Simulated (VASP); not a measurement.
# YSb under changes of volume

One of the cells (29.951 Å³/atom); the others are scaled copies at fixed shape and fractional positions:

```
Sb Y
1.0
     0.00000    3.10553    3.10553
     3.10553    0.00000    3.10553
     3.10553    3.10553    0.00000
Sb Y
1 1
Direct
  0.00000 0.00000 0.00000
  0.50000 0.50000 0.50000
```

* Program: VASP 6.6.1
* Functional: r2SCAN
* Potentials or basis: VASP PAW PBE potentials, release 64 (Sb, Y_sv)
* Cutoff: 520 eV
* k mesh: 8 × 8 × 8
* Occupations: fermi-dirac, width 0.05 eV
* Spin: no spin polarisation

```csv
volume (Å³/atom),energy over the lowest point (meV/atom),pressure (GPa)
28.753,10.28,2.8
29.352,2.55,1.3
29.951,0.00,0.1
30.550,2.13,-1.2
31.149,?,?
```

Q: What does the run at 31.149 Å³/atom give?

A: Energy over the lowest point 8.52 meV/atom; pressure -2.3 GPa.

Worked out: A Birch-Murnaghan fit of order 2 (a polynomial in V^(-2/3)) to the other rows has its minimum at 29.97 Å³/atom with B0 = V·E''(V) = 62 GPa. It gives 8.50 meV/atom at 31.149 Å³/atom, against the run's 8.52, and -dE/dV = -2.2 GPa, against -2.3.

Energies are extrapolated to zero smearing.

Caveats: the PAW data sets were made with another functional, which shifts forces and pressure a little.

Run times: 5 timed runs behind this (r2SCAN equation of state; inputs of 2 atoms) took 78 s to 2.5 min of wall time each (median 2.3 min), on one MPI rank of AMD EPYC 9R14 (Zen 4). Launch command: `mpirun -np 1 vasp_std > vasp.out`. The hosts were shared with other jobs, which can slow a run.
